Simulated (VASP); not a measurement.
A run of VASP 6.6.1 is set up as follows.

POSCAR

```
LiO
1.0
    2.6716060000      0.0000000000      0.0000000000
    0.0000000000      2.6716060000      0.0000000000
    0.0000000000      0.0000000000      2.1318820000
O Li
1 1
Direct
    0.5000000000      0.5000000000      0.5000000000
    0.0000000000      0.0000000000      0.0000000000
```

Contents of INCAR.step1:

```
ALGO = Normal
EDIFF = 1E-5
ENCUT = 520
GGA = PE
ISIF = 2
ISMEAR = -1
LASPH = True
LCHARG = False
LREAL = False
LWAVE = True
NELM = 80
PREC = Accurate
SIGMA = 0.05
```

INCAR.step2

```
AEXX = 0.25
ALGO = Normal
EDIFF = 1E-7
ENCUT = 520
GGA = PE
HFSCREEN = 0.2
ISIF = 2
ISMEAR = -1
ISTART = 1
LASPH = True
LCHARG = False
LHFCALC = True
LREAL = False
LWAVE = False
NELM = 80
PREC = Accurate
PRECFOCK = Fast
SIGMA = 0.05
```

File KPOINTS:

```
k-points
0
Gamma
  5 5 6
```

Potentials or basis: VASP PAW PBE potentials, release 64 (O, Li_sv).

Launch:

```console
$ cat potpaw_PBE.64/O/POTCAR potpaw_PBE.64/Li_sv/POTCAR > POTCAR
$ cp INCAR.step1 INCAR
$ mpirun -np 1 vasp_std > vasp.out
$ cp INCAR.step2 INCAR
$ mpirun -np 1 vasp_std > vasp.out
```

Question: Estimate the band gap on the k mesh.

Answer: None (metal or under the smearing width).

Caveat: the k mesh is coarse (spacing up to 0.49 Å⁻¹), so the values aren't converged, least of all with exact exchange; an odd number of electrons without spin polarisation forces a metal; a magnetic or distorted state may lie lower.

Timing: the HSE(alpha single point behind this (2 atoms in its input) took 3.6 min on one MPI rank of Intel Xeon Platinum 8375C (Ice Lake). The host was shared with other jobs, which can slow a run.
